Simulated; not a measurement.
## Levels of theory for K3P (P6_3/mmc)

All numbers come from a PAW code. No spin polarisation and no zero-point or thermal motion.

Structure: an 8-atom cell of K3P (P6_3/mmc) from a materials database, at its r2SCAN minimum. Space group P6_3/mmc (No. 194), hexagonal; conventional cell a = 5.674 Å, c = 10.035 Å, 34.98 Å³ an atom. K has 4 P at 3.32–3.69 Å and 1 K at 3.40 Å; K has 3 P at 3.28 Å; P has 11 K at 3.28–3.69 Å.

Relaxed lattice by functional, symmetry kept:
```json
{"functional": "PBE", "k mesh": "6×6×2", "a (Å)": "5.729", "c (Å)": "10.144", "volume (Å³/atom)": "36.04"}
{"functional": "r2SCAN", "k mesh": "6×6×2", "a (Å)": "5.674", "c (Å)": "10.035", "volume (Å³/atom)": "34.98"}
{"functional": "PBEsol", "k mesh": "6×6×2", "a (Å)": "5.632", "c (Å)": "9.965", "volume (Å³/atom)": "34.21"}
{"functional": "LDA", "k mesh": "6×6×2", "a (Å)": "5.508", "c (Å)": "9.738", "volume (Å³/atom)": "31.98"}
```

Gaps on the r2SCAN cell, each the least over its mesh and the special points:
```tsv
level	k mesh	gap (eV)	kind	edges	least direct gap (eV)
LDA	6×6×4	0.14	indirect	M → Γ	0.24
PBE	6×6×4	0.27	indirect	M → Γ	0.37
r2SCAN	6×6×4	0.61	indirect	M → Γ	0.71
r2SCANh	6×6×2	1.00	indirect	M → Γ	1.08
HSE06	6×6×2	0.84	indirect	M → Γ	0.90
DDH-PBE0	6×6×2	0.87	indirect	M → Γ	0.94
PBE0	6×6×2	1.44	indirect	M → Γ	1.49
```
PBE: smearing of 0.02 eV; the others have fixed occupations.
Wave cutoffs: 420 eV, 500 eV (r2SCAN, r2SCANh).

With HSE06 the valence top lies at M and the conduction bottom at Γ, 0.84 eV higher; the smallest vertical gap, at Γ, is 0.90 eV.

r2SCAN covers 59 % of the step from PBE to HSE06. All these functionals give a gap of the same kind, indirect.

The meshes of the hybrids are coarse, so their gaps aren't converged to the digits shown.

Cost: 12 timed runs behind this (inputs of 8 atoms) needed 8.5 s to 5.9 min of wall time each (median 37 s), on 2 threads of AMD EPYC 7R13 (Zen 3), plus one NVIDIA H100 GPU for 4 of the runs. For example: LDA single point, 8.5 s on 2 threads; PBE band structure, 14 s on 2 threads; r2SCAN relaxation, 49 s on 2 threads; r2SCANh single point, 2.6 min on one NVIDIA H100 GPU, with 2 threads. Each time covers all that its run computed. The hosts were shared, so the times are rough. The program was a development build.
